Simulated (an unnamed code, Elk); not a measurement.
**BaTiO$_{3}$ at several volumes, all electrons**

```yaml
crystal:
  lattice:
    - [4.00730, 0.00000, 0.00000]
    - [0.00000, 4.00730, 0.00000]
    - [0.00000, 0.00000, 4.00730]
  atoms:
    - { symbol: Ba, position: [0.50000, 0.50000, 0.50000] }
    - { symbol: Ti, position: [0.00000, 0.00000, 0.00000] }
    - { symbol: O, position: [0.50000, 0.00000, 0.00000] }
    - { symbol: O, position: [0.00000, 0.50000, 0.00000] }
    - { symbol: O, position: [0.00000, 0.00000, 0.50000] }
```

Atom numbers follow the list: Ba1, Ti2, O3, O4, O5.

The cell is COD entry 1507757, as deposited and not checked against the literature; nothing was relaxed.

Spin–orbit coupling is left out, though it moves levels of the heavy atoms by tenths of an eV or more.

Level of theory: Elk 11.2.3 with local patches, DFT, PBE, all-electron APW+lo, Dirac cores, scalar-relativistic bands.

The runs use a Γ-centred 6×6×6 k mesh, Fermi–Dirac smearing of 0.0272 eV, R·Kmax = 8 on the mean sphere radius, lmax = 10, no spin polarisation; local orbitals for empty d or f shells were added to the species files; the unnamed code's LAPW agrees with Elk's plain run of this crystal within 0.15 eV in the gap (where the two part, Elk's levels and gaps are left out).

Sphere radii are held at Ba 2.31, Ti 1.98, O 1.48 bohr in all runs.

| run | gap on the k mesh (eV) | sphere charge Ba1 (e) | sphere charge Ti2 (e) | sphere charge O3 (e) | Vzz O3 (10²¹ V/m²) |
| --- | --- | --- | --- | --- | --- |
| V/V(cell) = 0.94 | 1.92 | 52.560 | 19.395 | 6.812 | 2.15 |
| V/V(cell) = 0.96 | 1.88 | 52.550 | 19.371 | 6.801 | 2.34 |
| V/V(cell) = 0.98 | 1.83 | 52.540 | 19.349 | 6.791 | 2.51 |
| V/V(cell) = 0.99 | 1.81 | 52.536 | 19.339 | 6.786 | 2.60 |
| V/V(cell) = 1 | 1.79 | 52.531 | 19.329 | 6.781 | 2.69 |
| V/V(cell) = 1.01 | 1.77 | 52.527 | 19.319 | 6.776 | ? |
| V/V(cell) = 1.02 | 1.75 | 52.523 | 19.310 | 6.772 | ? |
| V/V(cell) = 1.04 | 1.71 | 52.515 | 19.293 | 6.762 | 3.01 |
| V/V(cell) = 1.06 | 1.67 | 52.508 | 19.277 | 6.754 | ? |

Question: Fill in "Vzz O3 (10²¹ V/m²)" for the row "V/V(cell) = 1.02".

Answer: 2.85.

Question: Fill in "Vzz O3 (10²¹ V/m²)" for the row "V/V(cell) = 1.06".

Answer: 3.17.

Question: Give the missing entry: row "V/V(cell) = 1.01", column "Vzz O3 (10²¹ V/m²)".

Answer: 2.77.

Wall-clock times with 5 atoms in the input: unnamed code, 77 s, on 2 threads of Arm Neoverse V1 or Arm Neoverse V2. Each time covers all that its run computed. The hosts were shared with other jobs. The unnamed code was a development build.
